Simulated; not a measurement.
Input of a run:

File input.yaml:

```yaml
crystal:
  lattice:
    - [3.196, 0.0, 0.0]
    - [0.0, 3.196, 0.0]
    - [0.0, 0.0, 3.196]
  atoms:
    - { symbol: In, position: [0.5, 0.5, 0.5] }
    - { symbol: Rh, position: [0.0, 0.0, 0.0] }
kpoints:
  mp_grid: { grid: [8, 8, 8] }
  band_path:
    path:
      - [0.0, 0.0, 0.0]
      - [0.0, 0.5, 0.0]
      - [0.5, 0.5, 0.0]
      - [0.0, 0.0, 0.0]
      - [0.5, 0.5, 0.5]
      - [0.0, 0.5, 0.0]
    npoints: 12
scf:
  occupations: { method: fermi_dirac, width: 0.05 }
hamiltonian:
  xc: r2scan
  pseudopotentials: { kind: all_electron, lapw: { basis_error: 0.001 } }
output:
  forces: true
  stress: true
  eigenvalues: true
```

Potentials or basis: all-electron LAPW, scalar-relativistic.

Launch:

```bash
$ dft run input.yaml --threads 1 --pin off --max-ram 3072MiB --backend cpu --events-out ev --progress --plain --runs-dir out
```

(1) Predict the band gap along the path.

(2) Estimate the pressure.

Results:

(1) none (metal or under the smearing width).

(2) 1.4 GPa.

Caveat: spin-orbit coupling is left out, which moves the levels of the heavy elements.

Timing: the r2SCAN band structure behind this (2 atoms in its input) needed 26 s on one thread of Intel Xeon Platinum 8375C (Ice Lake), with a peak memory of 0.45 GiB. The host was shared, so the time is rough. The program was a development build.
